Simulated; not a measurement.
**Al: elastic constants from stress and strain**

```
CELL_PARAMETERS angstrom
-1.59122 1.59122 1.59122
1.59122 -1.59122 1.59122
1.59122 1.59122 -1.59122
ATOMIC_POSITIONS crystal
Al 0.00000 0.00000 0.00000
```

Structure from Materials Project entry mp-998860 (possibly hypothetical), not relaxed further.

Method: DFT, r2SCAN, all-electron LAPW, scalar-relativistic.

The runs use a Γ-centred 18×18×18 k mesh, Fermi–Dirac smearing of 0.08 eV, basis error target 0.5 meV/atom, no spin polarisation.

The unstrained cell is at 0.60 GPa. Large strains and very small stresses are left out. Each strain is applied once, with fractional coordinates held (clamped ions), and σ below is the change of stress, positive in tension. One finite strain gives stress–strain coefficients at this pressure with an error of the order of the strain times third-order constants, a few per cent for each per cent of strain. In a metal the k mesh adds noise of tens of per cent to soft shears.

**Question.** With xy engineering shear strain of +4 %, the run gives σxy = 2.62 GPa and γxy = 2εxy = 0.0400. Which stiffness follows?

**Answer.** C44 (clamped ions) = σxy/γxy = 66 GPa.

Of two timed runs behind this, the shorter took 8 s of wall time and the longer 28 s, on one thread (processor not recorded). The program was a development build.
